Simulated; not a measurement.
# Ti2Pd: one candidate structure, part 2 of 2

Aim: relax Ti2Pd from this start, structure reported for this formula (I4/mmm, No. 139), and see where it ends.

DFT PBE, scalar-relativistic, plane waves, PAW.

## (4) Full relaxation

input.yaml reads:

```yaml
crystal:
  lattice:
    - [-1.560865104, 1.560865104, 4.9869538292]
    - [1.560865104, -1.560865104, 4.9869538292]
    - [1.560865104, 1.560865104, -4.9869538292]
  atoms:
    - { symbol: Ti, position: [0.3355069527, 0.3355069527, 0.0] }
    - { symbol: Ti, position: [0.6644930473, 0.6644930473, 0.0] }
    - { symbol: Pd, position: [0.0, 0.0, 0.0] }
basis:
  ecutwfc: 420
kpoints:
  mp_grid: { grid: [20, 20, 20] }
hamiltonian:
  xc: pbe
scf:
  occupations: { method: gaussian, width: 0.1 }
output:
  forces: true
  stress: true
  eigenvalues: true
relax:
  adjacent_minimum: "off"
  f_tol: 0.01
  max_steps: 80
  cell: { stress_tol: 0.05 }
```

Launch:

```
$ dft run input.yaml --threads 1 --pin off --max-ram 2560MiB --backend cpu --events-out ev --progress --plain --runs-dir out
```

What it wrote:

```text
Warning: RAYON_NUM_THREADS=1 ignored (pool sized by the plan → 1); use --threads N
basis.fft_grid_basis auto: the FFT boxes are laid along the combinations [[1, 0, 1], [0, 1, 1], [0, 0, 1]] of the cell's own vectors, 3.122, 3.122 and 5.454 Å long. The dense box has 24×24×40 points. Along the cell's own vectors, as sized, it would have 40×40×40, 2.78 times as many. Of the 16 symmetry operations that the crystal satisfies within crystal.symmetry.tolerance (time reversal apart; of a slab, those that keep its plane) the dense box along the cell's own vectors carries 16, and the one as laid loses 12 of those. basis.fft_grid_basis: typed keeps the cell's own vectors: state it where this run's energies or levels are differenced outside the engine with another run's, or held beside a run that keeps those vectors.
Engine: dft, x86_64-unknown-linux-gnu
Pseudopotentials: kind: paw
Pseudopotential: Ti, paw, valence charge 12, recommended cutoff 420 eV (normal), Ti.paw
Pseudopotential: Pd, paw, valence charge 18, recommended cutoff 420 eV (normal), Pd.paw
Functional definition: PBE
  parameter kappa = 0.804
  parameter beta = 0.06672455060314922
  exchange = pbe_x(kappa = kappa, mu = beta*pi^2/3)
  correlation = pbe_c(beta = beta)
Crystal: 3 atoms, lattice volume = 48.599 Å³
Basis set: ecut = 420 eV, 957 PW (Γ), FFT grids on a1+a3, a2+a3, a3, exchange–correlation on 48×48×80 points (8 copies of the dense FFT grid, shifted against one another)
Bands: 26, of which v1, the nominal top of the filled ones, is band 21 counted from 1 (20 counted from 0)
Symmetry: 16 space group operations
Space group: I4/mmm (ITA 139), of the structure as read, at distance tolerance 3.6e-5 Å
k-points: 641 of 8000
Non-local potential: Ti, projectors of the file, l = 0: 3, l = 1: 2, l = 2: 3, l = 3: 1
Non-local potential: Pd, projectors of the file, l = 0: 2, l = 1: 2, l = 2: 2, l = 3: 1
PAW form: soft (Blöchl's): semilocal exchange-correlation on the pseudo side does not see the compensation charge
PAW one-centre angular grid: Ti, 590 points (default); XC on 64 Gauss nodes
PAW one-centre angular grid: Pd, 590 points (default); XC on 64 Gauss nodes
Initial density: superposition of atomic densities (neutral atoms: chi_scale 0, normalization atom), corrected by the library's trained network
Initial wavefunctions: pseudopotential atomic-orbital guess
Functional: x = pbe(κ = 0.804, μ = 0.2195149727645171), c = pbe(β = 0.06672455060314922)
SCF iter   1: F=—  HF=-11973.543421 eV  |F-HF|=—  |Δ(HF+E_count)|=         —  Δρ=5.54e-3  dr2=3.71e-2  ethr=1.77e-3  ⟨swp⟩=3.9  Hψ=56299  notcnv=0
preconditioner: auto → Kerker (q_TF=auto, 2.663 Å⁻¹)  [metal: Δε(μ)=0.005 eV  Ē_g=4.161 eV  σ=0.100 eV  W_gap=0.03  n_scr=12 (ndim 8)  ℏωp=22.6 eV  f_vac=0.000  D(μ)=1.94/eV (n_scr^D=12)]
SCF iter   2: F=—  HF=-11973.542393 eV  |F-HF|=—  |Δ(HF+E_count)|=   1.03e-3  Δρ=3.16e-3  dr2=1.46e-2  ethr=8.84e-5  ⟨swp⟩=1.0  Hψ=21801  notcnv=0
SCF iter   3: F=—  HF=-11973.540562 eV  |F-HF|=—  |Δ(HF+E_count)|=   1.83e-3  Δρ=4.95e-4  dr2=4.54e-4  ethr=3.47e-5  ⟨swp⟩=2.0  Hψ=19667  notcnv=0
SCF iter   4: F=—  HF=-11973.540471 eV  |F-HF|=—  |Δ(HF+E_count)|=   9.11e-5  Δρ=1.51e-4  dr2=9.24e-6  ethr=1.08e-6  ⟨swp⟩=2.0  Hψ=22098  notcnv=0
SCF iter   5: F=—  HF=-11973.540473 eV  |F-HF|=—  |Δ(HF+E_count)|=   1.99e-6  Δρ=4.23e-5  dr2=7.02e-7  ethr=2.20e-8  ⟨swp⟩=2.6  Hψ=27083  notcnv=0
SCF iter   6: F=-11973.540473 eV  HF=-11973.540473 eV  |F-HF|=2.56e-8  |Δ(HF+E_count)|=   6.62e-8  Δρ=1.31e-5  dr2=7.67e-8  ethr=2.38e-10  ⟨swp⟩=6.2  Hψ=64853  notcnv=0
SCF 1 converged in 6 iterations: F = -11973.540473 eV  dr2 = 7.67e-8
relax step   1: F+E_penalty+E_count = -11973.54047258 eV  Δ(F+E_penalty+E_count) = +0.000e0 eV  max|allowed force component| = 9.102e-3 eV/Å  Δτ_max = 0.0000 Å  P = -0.012 GPa  Ω = 48.599 Å³  (6 SCF iters, dr2 threshold 1.00e-7 eV, accepted)
Initial density: handed on by an earlier stage of this run
Initial wavefunctions: pseudopotential atomic-orbital guess (no wavefunctions were taken with the density)
iter 1 solved again at ethr=5.26e-8 eV; its pass at ethr=3.10e-3 eV (dr2=2.21e-5 eV) is discarded
SCF iter   1: F=—  HF=-11973.540470 eV  |F-HF|=—  |Δ(HF+E_count)|=         —  Δρ=1.29e-5  dr2=7.26e-8  ethr=5.26e-8  ⟨swp⟩=3.0  Hψ=98879  notcnv=0
preconditioner: auto → Kerker (q_TF=auto, 2.663 Å⁻¹)  [metal: Δε(μ)=0.002 eV  Ē_g=4.106 eV  σ=0.100 eV  W_gap=0.01  n_scr=12 (ndim 8)  ℏωp=22.6 eV  f_vac=0.000  D(μ)=1.90/eV (n_scr^D=12)]
SCF iter   2: F=—  HF=-11973.540473 eV  |F-HF|=—  |Δ(HF+E_count)|=   2.45e-6  Δρ=7.67e-6  dr2=2.92e-8  ethr=1.73e-10  ⟨swp⟩=2.4  Hψ=26465  notcnv=0
SCF iter   3: F=—  HF=-11973.540473 eV  |F-HF|=—  |Δ(HF+E_count)|=   2.29e-9  Δρ=1.86e-6  dr2=2.64e-9  ethr=6.94e-11  ⟨swp⟩=1.3  Hψ=17122  notcnv=0
SCF iter   4: F=—  HF=-11973.540473 eV  |F-HF|=—  |Δ(HF+E_count)|=  3.49e-10  Δρ=3.78e-7  dr2=9.75e-11  ethr=6.29e-12  ⟨swp⟩=2.1  Hψ=21356  notcnv=0
iter 5 did not close the SCF: its close was put off for the readings that it lacked (scf_convergence_deferred on its scf_iter line)
SCF iter   5: F=-11973.540473 eV  HF=-11973.540473 eV  |F-HF|=0.00e0  |Δ(HF+E_count)|=  1.27e-11  Δρ=1.08e-7  dr2=6.86e-12  ethr=1.00e-12  ⟨swp⟩=1.0  Hψ=16667  notcnv=0
SCF iter   6: F=-11973.540473 eV  HF=-11973.540473 eV  |F-HF|=1.82e-12  |Δ(HF+E_count)|=  5.46e-12  Δρ=3.08e-8  dr2=5.64e-13  ethr=1.00e-12  ⟨swp⟩=3.2  Hψ=62238  notcnv=0
SCF 2 converged in 6 iterations: F = -11973.540473 eV  dr2 = 5.64e-13
relax step   2: F+E_penalty+E_count = -11973.54047261 eV  Δ(F+E_penalty+E_count) = -3.016e-8 eV  max|allowed force component| = 8.951e-3 eV/Å  Δτ_max = 0.0000 Å  P = -0.012 GPa  Ω = 48.599 Å³  stress off target by 1.98e-2 GPa  SCF on the basis re-selected at this cell (its energy is not comparable with the rows above)  (6 SCF iters)
basis re-selected at this cell: Δ(F+E_penalty+E_count) = -3.016e-8 eV, ΔP = -0.000 GPa vs the last step (what re-selecting the basis moved, of the pressure what is left beyond the Pulay correction that the steps carried, after the strain that the cell walked since its last selection, with what the two solves' SCF thresholds leave and, on support functions, any second-order correction that the steps lacked; it is no measure of the basis error at this ecutwfc). This SCF's stress stands 1.98e-2 GPa from its target on what of the cell is left free (relax.cell.stress_tol is 5.00e-2 GPa) and its largest allowed force component is 8.95e-3 eV/Å (relax.f_tol is 1.00e-2 eV/Å): within both
SCF converged after 6 iterations
Free energy (F): -11973.540473 eV
Harris-Foulkes:  -11973.540473 eV  (|F-HF|=1.82e-12)
Internal energy: -11973.530964 eV  (E = F + TS)
E sigma→0 (E₀):  -11973.535718 eV
Entropy (-TS):   -0.009509 eV (-3.170 meV/atom)
Fermi energy:    15.915786 eV
--- Per-component energies (eV) ---
  E_band       = -484.552795
  E_kinetic    = 1058.620427
  E_local      = -3636.356490  (includes V_loc(G=0)·N_el)
  E_nonlocal   = 230.231329
  E_hartree    = 1494.962926
  E_xc         = -364.908260
  E_vxc        = -457.224865  (∫ρ·V_xc dr)
  E_paw        = -5844.173856  (= ΣΔE_a)
  E_vpaw       = -669.749498  (= ΣTr[D̂ρ^β])
  E_aug_tail   = 0.000449  (compensation charges beyond the density's cutoff)
  E_ewald      = -4911.907488
  E_smearing   = -0.009509  (= −TS)
  E_closure    = -0.000000  (closes the sum)
  Σ components = -11973.540473   (vs F -11973.540473, Δ=0.00e0)
--- Forces (eV/Å), atoms counted from 1 ---
  atom   1  Ti     0.00000000    -0.00000000     0.00895098
  atom   2  Ti    -0.00000000     0.00000000    -0.00895098
  atom   3  Pd     0.00000000     0.00000000     0.00000000
  max |Σ_I F_I| component: 3.47e-18 eV/Å
--- Stress (GPa, compression-positive) ---
       -0.019834       0.000000       0.000000
        0.000000      -0.019834       0.000000
        0.000000       0.000000       0.003682
  P = ⅓ Tr σ = -0.0120 GPa (-0.120 kbar)
--- Band table (eV; the first three rows and the last of 641) ---
  k-point 0: bands = ["-69.2422", "-41.0497", "-40.9181", "-34.9576", "-34.9293", "-34.9293", "-17.4546", "-17.2497", "-17.2497", "-17.0947", "-17.0194", "-17.0194", "9.0171", "11.2270", "11.3052", "12.8097", "12.8097", "13.1790", "13.4258", "14.3953", "16.7245", "17.0414", "17.0414", "17.1724", "17.7478", "17.7558"]
  k-point 1: bands = ["-69.2420", "-41.0474", "-40.9188", "-34.9575", "-34.9305", "-34.9304", "-17.4535", "-17.2570", "-17.2552", "-17.0871", "-17.0274", "-17.0220", "9.1116", "11.2633", "11.3497", "12.7251", "12.7602", "13.1343", "13.5611", "14.4566", "16.5888", "16.9446", "17.0412", "17.1460", "17.3758", "17.7961"]
  k-point 2: bands = ["-69.2416", "-41.0406", "-40.9207", "-34.9572", "-34.9340", "-34.9337", "-17.4510", "-17.2733", "-17.2711", "-17.0699", "-17.0502", "-17.0295", "9.3887", "11.3721", "11.4779", "12.5592", "12.6359", "13.0025", "13.8667", "14.6088", "16.2078", "16.7611", "17.0521", "17.0806", "17.1927", "17.8993"]
  k-point 640: bands = ["-69.2422", "-41.0467", "-40.9215", "-34.9571", "-34.9293", "-34.9293", "-17.3926", "-17.2516", "-17.2516", "-17.1605", "-17.0172", "-17.0172", "10.1369", "11.0872", "11.2480", "11.4558", "12.7570", "12.7570", "13.2059", "15.0619", "16.2922", "16.4960", "16.4960", "16.5830", "17.4979", "18.6550"]
--- Relaxed structure (1 steps of the walk, 1 accepted, 1 SCFs on fresh bases) ---
  F+E_penalty+E_count = -11973.54047261 eV   max|allowed force component| = 8.951e-3 eV/Å   (the final SCF, on the basis selected at the relaxed cell)
  cell:  # Å, volume = 48.5989 Å³
    - [-1.560865104, 1.560865104, 4.9869538292]
    - [1.560865104, -1.560865104, 4.9869538292]
    - [1.560865104, 1.560865104, -4.9869538292]
  atoms:
    - { symbol: Ti, position: [0.3355069527, 0.3355069527, 0.0] }
    - { symbol: Ti, position: [0.6644930473000001, 0.6644930473000001, 0.0] }
    - { symbol: Pd, position: [0.0, 0.0, 0.0] }
```

Wall time 50 s (1 thread of Intel Xeon Platinum 8488C (Sapphire Rapids), shared host); peak memory 1 GiB.

The steps of the relaxation:

| step | energy from step 1 (eV/cell) | largest force component (eV/Å) | pressure (GPa) | volume (Å³) |
| --- | --- | --- | --- | --- |
| 1 | 0.0000 | 0.0091 | -0.01 | 48.60 |
| 2 | 0.0000 | 0.0090 | -0.01 | 48.60 |

Step 1 is the start. Step 2 repeats the geometry before it on a plane-wave basis chosen anew for that cell, so its energy need not be comparable with the rows above.

Lengths and angles in the start's conventional setting:

|  | before | after | change |
| --- | --- | --- | --- |
| a (Å) | 3.122 | 3.122 | 0.0 % |
| b (Å) | 3.122 | 3.122 | 0.0 % |
| c (Å) | 9.974 | 9.974 | 0.0 % |
| volume (Å³/atom) | 16.20 | 16.20 | 0.0 % |
| shortest distance (Å) | 2.750 | 2.750 | 0.0 % |
| space group (0.01 Å) | I4/mmm | I4/mmm | same |

Forces and stress were held to the start's 16 operations: a distortion of lower symmetry was not tested.

## (5) Variant: chi_scale 0.1, ecutwfc left out

Changes to input.yaml since step 4:

```diff
@@ -9,4 +9,2 @@
     - { symbol: Pd, position: [0.0, 0.0, 0.0] }
-basis:
-  ecutwfc: 420
 kpoints:
@@ -17,10 +15,6 @@
   occupations: { method: gaussian, width: 0.1 }
+  initial_density: { chi_scale: 0.1 }
 output:
   forces: true
+  eigenvalues: true
   stress: true
-  eigenvalues: true
-relax:
-  adjacent_minimum: "off"
-  f_tol: 0.01
-  max_steps: 80
-  cell: { stress_tol: 0.05 }
```

Launch:

```
$ dft run input.yaml --threads 1 --pin off --max-ram 2560MiB --backend cpu --events-out ev --progress --plain --runs-dir out
```

What it wrote, shortened:

```text
Warning: RAYON_NUM_THREADS=1 ignored (pool sized by the plan → 1); use --threads N
[...]
[... 4 set-up lines as earlier in the session ...]
[...]
Crystal: 3 atoms, lattice volume = 48.599 Å³
Basis set: ecut = 420 eV, 957 PW (Γ), FFT grids on a1+a3, a2+a3, a3, exchange–correlation on 48×48×80 points (8 copies of the dense FFT grid, shifted against one another)
Bands: 26, of which v1, the nominal top of the filled ones, is band 21 counted from 1 (20 counted from 0)
[... 2 set-up lines as earlier in the session ...]
k-points: 641 of 8000
[...]
SCF iter   1: F=—  HF=-12006.460825 eV  |F-HF|=—  |Δ(HF+E_count)|=         —  Δρ=6.63e-1  dr2=4.86e2  ethr=3.10e-3  ⟨swp⟩=3.4  Hψ=54354  notcnv=0
[...]
SCF iter  10: F=-11973.540473 eV  HF=-11973.540473 eV  |F-HF|=1.41e-8  |Δ(HF+E_count)|=   1.40e-7  Δρ=5.88e-6  dr2=2.09e-8  ethr=2.38e-10  ⟨swp⟩=5.5  Hψ=73517  notcnv=0
[...]
SCF converged after 10 iterations
Free energy (F): -11973.540473 eV
[...]
E sigma→0 (E₀):  -11973.535718 eV
Entropy (-TS):   -0.009509 eV (-3.170 meV/atom)
Fermi energy:    15.915791 eV
[...]
--- Forces (eV/Å), atoms counted from 1 ---
  atom   1  Ti     0.00000000    -0.00000000     0.00894278
  atom   2  Ti    -0.00000000     0.00000000    -0.00894278
  atom   3  Pd     0.00000000     0.00000000    -0.00000000
[...]
--- Stress (GPa, compression-positive) ---
       -0.019769       0.000000       0.000000
        0.000000      -0.019769       0.000000
        0.000000       0.000000       0.003278
  P = ⅓ Tr σ = -0.0121 GPa (-0.121 kbar)
--- Band table (eV; the first three rows and the last of 641) ---
[... band rows left out ...]
[...]
```

It took 30 s on 1 thread of Intel Xeon Platinum 8488C (Sapphire Rapids), shared host; peak memory 0.93 GiB.

```csv
run,ending,energy change,pressure (GPa),gap (eV),force (eV/Å),cycles,time
step 4,converged,0,0.0,0.00,0.01,-,50 s
variant,converged,0.0 meV/atom,0.0,0.00,0.01,10,30 s
```

Same state: the changed start leaves the energy within 0.5 meV/atom.

## (6) Results

The summary covers parts 1 to 2. Changes of volume or cell count from the first structure of part 1.

Formation energies count from the elements, computed with the same settings in runs not shown here.

| quantity | value |
| --- | --- |
| cell (conventional) | a = 3.122 Å, b = 3.122 Å, c = 9.974 Å, α = 90.00°, β = 90.00°, γ = 90.00° |
| space group | I4/mmm (No. 139) |
| volume | 16.20 Å³/atom |
| gap on the mesh | none (metal) |
| formation energy from the elements | -0.450 eV/atom |

**Reading.** The space group stayed I4/mmm, and from the first guess the volume went from 16.00 to 16.20 Å³/atom. With -0.45 eV/atom it lies under the elements, which doesn't yet make it stable against other compounds of them.
